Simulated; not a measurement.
AlCuTe2: relaxation

Run with:

```bash
dft run input.yaml --threads 2 --pin off --max-ram 3584MiB --backend cpu --events-out ev --progress --plain --runs-dir out
```

input.yaml:

```yaml
crystal:
  lattice:
    - [0.0, 5.991078, 0.0]
    - [5.991078, 0.0, 0.0]
    - [2.995539, 2.995539, -5.916892]
  atoms:
    - { symbol: Te, position: [0.375, 0.375, 0.75] }
    - { symbol: Te, position: [0.625, 0.125, 0.25] }
    - { symbol: Te, position: [0.875, 0.875, 0.75] }
    - { symbol: Te, position: [0.125, 0.625, 0.25] }
    - { symbol: Cu, position: [0.0, 0.0, 0.0] }
    - { symbol: Cu, position: [0.75, 0.25, 0.5] }
    - { symbol: Al, position: [0.5, 0.5, 0.0] }
    - { symbol: Al, position: [0.25, 0.75, 0.5] }
  symmetry: { tolerance: 0.0003 }
kpoints:
  mp_grid: { grid: [5, 5, 5], shift: [0, 0, 0] }
magnetization:
  spin_polarized: false
scf:
  occupations: { method: fermi_dirac }
  lower_state_search: "off"
hamiltonian:
  pseudopotentials: { kind: paw }
  xc: pbe
basis:
  ecutwfc: 420
  fft_grid_basis: typed
relax:
  max_steps: 60
output:
  forces: true
  stress: true
  eigenvalues: true
  bader: true
  populations: true
  elf: true
  write_potential: true
  volumetric_format: npy
  dos:
    e_range: [-12, 8]
    de: 0.05
    projected: { site_lists: { Al: [Al], Cu: [Cu], Te: [Te] } }
  write_density: true
checkpoint:
  read: saved_state
```

Origin of the cell: a database entry, scaled a little.

The smearing width isn't typed, so it takes its default of 0.1 eV.

The saved state is a converged single point of the same cell.

Steps:

```csv
step,ΔF (meV/atom),max force component (eV/Å),SCF iterations,step was
1,0.0,0.543,7,accepted
2,-6.6,0.228,6,accepted
3,-8.0,0.001,5,accepted
4,-8.0,0.001,4,accepted
```

Step 1, with forces in eV/Å:

```xyz
8
Lattice="0.000 5.991 0.000 5.991 0.000 0.000 2.996 2.996 -5.917" Properties=species:S:1:pos:R:3:forces:R:3 pbc="T T T" step=1
Te    4.493    4.493   -4.438   -0.543    0.000    0.000
Te    1.498    4.493   -1.479    0.000    0.543    0.000
Te    7.489    7.489   -4.438    0.543    0.000    0.000
Te    4.493    1.498   -1.479    0.000   -0.543    0.000
Cu    0.000    0.000    0.000    0.000    0.000    0.000
Cu    2.996    5.991   -2.958    0.000    0.000    0.000
Al    2.996    2.996    0.000    0.000    0.000    0.000
Al    5.991    2.996   -2.958    0.000    0.000    0.000
```

Step 2, with forces in eV/Å:

```xyz
8
Lattice="0.000 5.991 0.000 5.991 0.000 0.000 2.996 2.996 -5.917" Properties=species:S:1:pos:R:3:forces:R:3 pbc="T T T" step=2
Te    4.409    4.493   -4.438    0.228    0.000    0.000
Te    1.498    4.577   -1.479    0.000   -0.228    0.000
Te    7.573    7.489   -4.438   -0.228    0.000    0.000
Te    4.493    1.414   -1.479    0.000    0.228    0.000
Cu    0.000    0.000    0.000    0.000    0.000    0.000
Cu    2.996    5.991   -2.958    0.000    0.000    0.000
Al    2.996    2.996    0.000    0.000    0.000    0.000
Al    5.991    2.996   -2.958    0.000    0.000    0.000
```

Step 4, with forces in eV/Å:

```xyz
8
Lattice="0.000 5.991 0.000 5.991 0.000 0.000 2.996 2.996 -5.917" Properties=species:S:1:pos:R:3:forces:R:3 pbc="T T T" step=4
Te    4.434    4.493   -4.438    0.001    0.000    0.000
Te    1.498    4.553   -1.479    0.000   -0.001    0.000
Te    7.548    7.489   -4.438   -0.001    0.000    0.000
Te    4.493    1.438   -1.479    0.000    0.001    0.000
Cu    0.000    0.000    0.000    0.000    0.000    0.000
Cu    2.996    5.991   -2.958    0.000    0.000    0.000
Al    2.996    2.996    0.000    0.000    0.000    0.000
Al    5.991    2.996   -2.958    0.000    0.000    0.000
```

```yaml
Free_energy_lowered_by: 8.0 meV/atom
Final_pressure: 3.24 GPa
Relaxation_steps_listed: 4
```

Caveats: no spin-orbit coupling, though heavy elements are present; the SCF threshold is looser than advised for a stress; the relaxation held the start's symmetry, so the end may be a saddle point.

The run took 3.3 min on 2 threads of AMD EPYC 7R43 64-Core Processor (Zen 3), on a shared host, peak memory 0.68 GiB, from a saved density.
